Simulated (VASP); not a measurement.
# IrO2 (P4_2/mnm) in VASP: relaxation of cell and atoms with PBEsol

Aim: the relaxation of cell and atoms of IrO2 with PBEsol.

Everything below comes from runs of VASP 6.6.1. Logs are shortened: lines on timing, memory, paths and dates and some standing lists are left out, and cuts for length are marked.

## 1. The cell of the first run

The structure is tetragonal, space group P4_2/mnm (No. 136). Conventional cell: a = 4.472 Å, b = 4.472 Å, c = 3.154 Å, α = 90.00°, β = 90.00°, γ = 90.00°. Ir (site symmetry mmm) has 6 O at 1.95 to 1.99 Å within 2.6 Å. O (site symmetry m2m) has 3 Ir at 1.95 to 1.99 Å and 1 O at 2.42 Å within 2.6 Å.

## 2. Relaxation of cell and atoms, PBEsol, target pressure 20 GPa, at which the enthalpy is minimised

File INCAR:

```
SYSTEM = IrO2
  ALGO = Normal
  EDIFF = 1E-6
  EDIFFG = -0.005
  ENCUT = 600
  GGA = PS
  IBRION = 2
  ISIF = 3
  ISMEAR = -1
  LASPH = .TRUE.
  LCHARG = .FALSE.
  LREAL = .FALSE.
  LWAVE = .FALSE.
  NELM = 60
  NSW = 90
  PREC = Accurate
  PSTRESS = 200.0
  SIGMA = 0.05
```

File KPOINTS:

```
k-points
0
G
  10 10 14
  0 0 0
```

File POSCAR:

```
IrO2
1.0
    4.4717903871      0.0000000000      0.0000000000
    0.0000000000      4.4717903871      0.0000000000
    0.0000000000      0.0000000000      3.1536333403
Ir O
2 4
Direct
    0.0000000000      0.0000000000      0.0000000000
    0.5000000000      0.5000000000      0.5000000000
    0.3087919456      0.3087919456      0.0000000000
    0.1912080544      0.8087919456      0.5000000000
    0.6912080544      0.6912080544      0.0000000000
    0.8087919456      0.1912080544      0.5000000000
```

Potentials or basis: VASP PAW PBE potentials, release 64 (Ir, O).

Started as:

```
$ cat potpaw_PBE.64/Ir/POTCAR potpaw_PBE.64/O/POTCAR > POTCAR
$ mpirun -np 1 vasp_std > vasp.out
```

OUTCAR:

```text
SYSTEM = IrO2
   EDIFF = 1E-6
   EDIFFG = -0.005
   ENCUT = 600
   GGA = PS
   IBRION = 2
   ISIF = 3
   ISMEAR = -1
   LASPH = .TRUE.
   LREAL = .FALSE.
   NELM = 60
   NSW = 90
   PREC = Accurate
   PSTRESS = 200.0

 ion  position               nearest neighbor table
   1  0.000  0.000  0.000-   3 1.95   5 1.95   4 1.99   6 1.99   4 1.99   6 1.99
   2  0.500  0.500  0.500-   4 1.95   6 1.95   5 1.99   3 1.99   3 1.99   5 1.99
   3  0.309  0.309  0.000-   1 1.95   2 1.99   2 1.99
   4  0.191  0.809  0.500-   2 1.95   1 1.99   1 1.99
   5  0.691  0.691  0.000-   1 1.95   2 1.99   2 1.99
   6  0.809  0.191  0.500-   2 1.95   1 1.99   1 1.99

  LATTYP: Found a simple tetragonal cell.
 ALAT       =     4.4717903871
 C/A-ratio  =     0.7052283464

  Lattice vectors:

 A1 = (   4.4717903871,   0.0000000000,   0.0000000000)
 A2 = (   0.0000000000,   4.4717903871,   0.0000000000)
 A3 = (   0.0000000000,   0.0000000000,   3.1536333403)

Analysis of symmetry for initial positions (statically):
=====================================================================
 Subroutine PRICEL returns:
 Original cell was already a primitive cell.

 Routine SETGRP: Setting up the symmetry group for a
 simple tetragonal supercell.

 Subroutine GETGRP returns: Found 16 space group operations
 (whereof  8 operations were pure point group operations)
 out of a pool of 16 trial point group operations.

The static configuration has the point symmetry D_2h.
 The point group associated with its full space group is D_4h.

Analysis of symmetry for dynamics (positions and initial velocities):
=====================================================================
 Subroutine PRICEL returns:
 Original cell was already a primitive cell.

 Routine SETGRP: Setting up the symmetry group for a
 simple tetragonal supercell.

 Subroutine GETGRP returns: Found 16 space group operations
 (whereof  8 operations were pure point group operations)
 out of a pool of 16 trial point group operations.

The dynamic configuration has the point symmetry D_2h.
 The point group associated with its full space group is D_4h.

 Subroutine INISYM returns: Found 16 space group operations
 (whereof  8 operations are pure point group operations),
 and found     1 'primitive' translations

----------------------------------------------------------------------------------------

                                     Primitive cell

  volume of cell :      63.0629

  direct lattice vectors                    reciprocal lattice vectors
     4.471790387  0.000000000  0.000000000     0.223624077  0.000000000  0.000000000
     0.000000000  4.471790387  0.000000000     0.000000000  0.223624077  0.000000000
     0.000000000  0.000000000  3.153633340     0.000000000  0.000000000  0.317094567

  length of vectors
     4.471790387  4.471790387  3.153633340     0.223624077  0.223624077  0.317094567

  position of ions in fractional coordinates (direct lattice)
     0.000000000  0.000000000  0.000000000
     0.500000000  0.500000000  0.500000000
     0.308791946  0.308791946  0.000000000
     0.191208054  0.808791946  0.500000000
     0.691208054  0.691208054  0.000000000
     0.808791946  0.191208054  0.500000000

  ion indices of the primitive-cell ions
   primitive index   ion index
                 1           1
                 2           2
                 3           3
                 4           4
                 5           5
                 6           6

----------------------------------------------------------------------------------------

 KPOINTS: k-points

Automatic generation of k-mesh.
 Grid dimensions read from file:
 generate k-points for:   10   10   14

 Generating k-lattice:

  Cartesian coordinates                     Fractional coordinates (reciprocal lattice)
     0.022362408  0.000000000  0.000000000     0.100000000  0.000000000  0.000000000
     0.000000000  0.022362408  0.000000000     0.000000000  0.100000000  0.000000000
     0.000000000  0.000000000  0.022649612     0.000000000  0.000000000  0.071428571

  Length of vectors
     0.022362408  0.022362408  0.022649612

  Shift w.r.t. Gamma in fractional coordinates (k-lattice)
     0.000000000  0.000000000  0.000000000

 Subroutine IBZKPT returns following result:
 ===========================================

 Found    168 irreducible k-points:

 Following reciprocal coordinates:
            Coordinates               Weight
  0.000000  0.000000  0.000000      1.000000
  0.100000  0.000000  0.000000      4.000000
  0.200000  0.000000  0.000000      4.000000
  0.300000  0.000000  0.000000      4.000000
  0.400000  0.000000  0.000000      4.000000
  0.500000  0.000000  0.000000      2.000000
[... 16 lines left out ...]
  0.100000  0.000000  0.071429      8.000000
  0.200000  0.000000  0.071429      8.000000
 [... further k-points ...]
   k-points           NKPTS =    168   k-points in BZ     NKDIM =    168   number of bands    NBANDS=     25
   number of dos      NEDOS =    301   number of ions     NIONS =      6
   total plane-waves  NPLWV =  36288
   dimension x,y,z NGX =    36 NGY =   36 NGZ =   28
   dimension x,y,z NGXF=    72 NGYF=   72 NGZF=   56
   ions per type =               2   4
   NGX,Y,Z   is equivalent  to a cutoff of  13.38, 13.38, 14.76 a.u.
   NGXF,Y,Z  is equivalent  to a cutoff of  26.77, 26.77, 29.52 a.u.
 SYSTEM =  IrO2
   PREC   = accura    normal or accurate (medium, high low for compatibility)
   ISTART =      0    job   : 0-new  1-cont  2-samecut
   ICHARG =      2    charge: 1-file 2-atom 10-const
   ISPIN  =      1    spin polarized calculation?
   LNONCOLLINEAR =      F non collinear calculations
   LSORBIT =      F    spin-orbit coupling
   LASPH  =      T    aspherical Exc in radial PAW
   ENCUT  =  600.0 eV  44.10 Ry    6.64 a.u.   8.93  8.93  6.30*2*pi/ulx,y,z
   NELM   =     60;   NELMIN=  2; NELMDL= -5     # of ELM steps
   EDIFF  = 0.1E-05   stopping-criterion for ELM
   LREAL  =      F    real-space projection
   EDIFFG = -.5E-02   stopping-criterion for IOM
   NSW    =     90    number of steps for IOM
   IBRION =      2    ionic relax: 0-MD 1-quasi-New 2-CG
   NFREE  =      1    steps in history (QN), initial steepest desc. (CG)
   ISIF   =      3    stress and relaxation
   ISYM   =      2    0-nonsym 1-usesym 2-fastsym
   POTIM  = 0.5000    time-step for ionic-motion
   TEBEG  =    0.0;   TEEND  =   0.0 temperature during run
   PSTRESS=  200.0 pullay stress
   NELECT =      42.0000    total number of electrons
   NUPDOWN=      -1.0000    fix difference up-down
   EMIN   =  10.00;   EMAX   =-10.00  energy-range for DOS
   EFERMI =   0.00;   METHOD = LEGACY
   ISMEAR =    -1;   SIGMA  =   0.05  broadening in eV -4-tet -1-fermi 0-gaus
   EFERMI_NEDOS =   21; number of points for ismear=-14 and -15
   IALGO  =     38    algorithm
   IMIX   =      4    mixing-type and parameters
     AMIX     =   0.40;   BMIX     =  1.00
     AMIX_MAG =   1.60;   BMIX_MAG =  1.00
  volume/ion in A,a.u.               =      10.51        70.93
  Fermi-wavevector in a.u.,A,eV,Ry     =   1.429662  2.701669 27.809385  2.043932
  Thomas-Fermi vector in A             =   2.549591
   LORBIT       =      0    0 simple, 1 ext, 2 COOP (PROOUT), +10 PAW based schemes
   GGA     = PS    functional components
   LHFCALC =     F    Hartree Fock is set to
   AEXX    =    0.0000 exact exchange contribution
   IVDW    =     0    specifies the selected vdW correction
   LEPSILON=     F    determine dielectric tensor
   LRPA    =     F    only Hartree local field effects (RPA)
 conjugate gradient relaxation of ions
 non-spin polarized calculation
  energy-cutoff  :      600.00
  volume of cell :       63.06
 maximum number of plane-waves:      2136
 NGX is ok and might be reduce to    36
   NGX = 17   NGY = 17   NGZ = 13

--------------------------------------- Ionic step        1  -------------------------------------------

 number of electron      41.9999991 magnetization

 Free energy of the ion-electron system (eV)
  ---------------------------------------------------
  ext. energy  EPLUGINS =         0.00000000
  ---------------------------------------------------
  free energy    TOTEN  =       -45.56886797 eV

  energy without entropy =      -45.54517237  energy(sigma->0) =      -45.55702017

------------------------ aborting loop because EDIFF is reached ----------------------------------------

  FORCE on cell =-STRESS in cart. coord.  units (eV):
  Direction    XX          YY          ZZ          XY          YZ          ZX
  --------------------------------------------------------------------------------------
  -------------------------------------------------------------------------------------
  Total        0.9613685      0.9613685      1.3729267     -0.0000000      0.0000000      0.0000000
  in kB       24.4245407     24.4245407     34.8805922     -0.0000000      0.0000000      0.0000000
  external PRESSURE =    -172.0901088 kB  Pullay stress =     200.0000000 kB
[... 109 lines left out ...]
  energy  without entropy=      -45.3589374436  energy(sigma->0) =      -45.36996219

  enthalpy is  TOTEN    =       -37.8628946083 eV   P V=        7.5180923243

[... ionic steps 4 to 13 ...]

--------------------------------------- Ionic step       14  -------------------------------------------

 number of electron      42.0000002 magnetization

------------------------ aborting loop because EDIFF is reached ----------------------------------------
[... 79 lines left out ...]
--------------------------------------- Ionic step       16  -------------------------------------------

 number of electron      42.0000002 magnetization

 Free energy of the ion-electron system (eV)
  ---------------------------------------------------
  ext. energy  EPLUGINS =         0.00000000
  ---------------------------------------------------
  free energy    TOTEN  =       -45.35652377 eV

  energy without entropy =      -45.33461110  energy(sigma->0) =      -45.34556743

 E-fermi :   7.0822     XC(G=0): -12.6579

 val. band max:        7.0663601276   @ k =   0.5000   0.3000   0.0714
 cond. band min:       7.0831754446   @ k =   0.3000   0.1000   0.3571
 fundamental gap:      0.0168153169
 Fermi energy:         7.0821697809

 k-point     1 :       0.0000    0.0000    0.0000
  band No.  band energies     occupation
      1     -14.8531      2.00000
      2     -13.5190      2.00000
      3     -12.1418      2.00000
      4     -12.1418      2.00000
      5      -3.5660      2.00000
      6      -3.3744      2.00000
[... 661 lines left out ...]
     24      11.1255      0.00000
     25      11.2507      0.00000

 [... further k-points ...]

------------------------ aborting loop because EDIFF is reached ----------------------------------------

  FORCE on cell =-STRESS in cart. coord.  units (eV):
  Direction    XX          YY          ZZ          XY          YZ          ZX
  --------------------------------------------------------------------------------------
  -------------------------------------------------------------------------------------
  Total        7.4750113      7.4750113      7.4818305     -0.0000000      0.0000000      0.0000000
  in kB      199.8152450    199.8152450    199.9975315     -0.0000000      0.0000000      0.0000000
  external PRESSURE =      -0.1239928 kB  Pullay stress =     200.0000000 kB
[... 25 lines left out ...]
  energy  without entropy=      -45.3346110964  energy(sigma->0) =      -45.34556743

  enthalpy is  TOTEN    =       -37.8746008914 eV   P V=        7.4819228775

 reached required accuracy - stopping structural energy minimisation
```

It took 26 min on 1 thread of Intel Xeon Platinum 8259CL at 2.50GHz (Skylake/Cascade Lake), shared host; peak memory 0.4 GiB.

What came out:

| Quantity | Value |
| --- | --- |
| Free energy | -45.3565 eV |
| Relaxed volume | 9.99 Å³/atom |
| Relaxed cell | a = 4.373 Å, b = 4.373 Å, c = 3.135 Å, α = 90.00°, β = 90.00°, γ = 90.00° |
| Space group after relaxing (to 0.1 Å) | P4_2/mnm (No. 136) |
| Energy change on relaxing (the run minimises the enthalpy) | +35.4 meV/atom |
| Ionic steps | 16 |
| Pressure after relaxing | 20.0 GPa |
| Largest force after relaxing | 0.003 eV/Å |
| Band gap on the k mesh | zero (bands 21 and 22 overlap by 1.44 eV) |

Forces on the atoms (eV/Å):
```
Ir   0.000  0.000  0.000
Ir   0.000  0.000  0.000
O    0.002  0.002  0.000
O   -0.002  0.002  0.000
O   -0.002 -0.002  0.000
O    0.002 -0.002  0.000
```

The path:
```tsv
step	energy change (eV)	largest force (eV/Å)	pressure (GPa)	volume (Å³)
1	0.0000	0.0041	2.79	63.06
2	2.2345	0.2158	82.67	53.31
3	0.1879	0.0618	19.24	60.23
4	0.2011	0.0641	19.94	60.12
5	0.2083	0.0653	20.33	60.06
6	0.2308	0.4194	20.42	59.86
7	0.2151	0.2077	20.33	59.95
8	0.1997	0.0235	19.34	60.04
9	0.1996	0.0208	19.33	60.04
10	0.2337	0.0567	21.09	59.77
11	0.2120	0.0077	19.99	59.94
12	0.2117	0.0070	19.99	59.94
13	0.2105	0.0043	19.91	59.95
14	0.2115	0.0069	19.95	59.94
15	0.2131	0.0115	20.03	59.93
16	0.2123	0.0030	19.99	59.94
```

Final structure:
```xyz
6
Lattice="4.3728 0.0000 0.0000 0.0000 4.3728 0.0000 0.0000 0.0000 3.1346" Properties=species:S:1:pos:R:3 pbc="T T T"
Ir    0.0000    0.0000    0.0000
Ir    2.1864    2.1864    1.5673
O     1.3548    1.3548    0.0000
O     0.8316    3.5412    1.5673
O     3.0180    3.0180    0.0000
O     3.5412    0.8316    1.5673
```

Caveat: the cell is relaxed towards a set pressure, so the run minimises the enthalpy, not the energy; the PAW data sets were made with another functional, which shifts forces and pressure a little; spin-orbit coupling is left out, which moves the levels of the heavy elements.
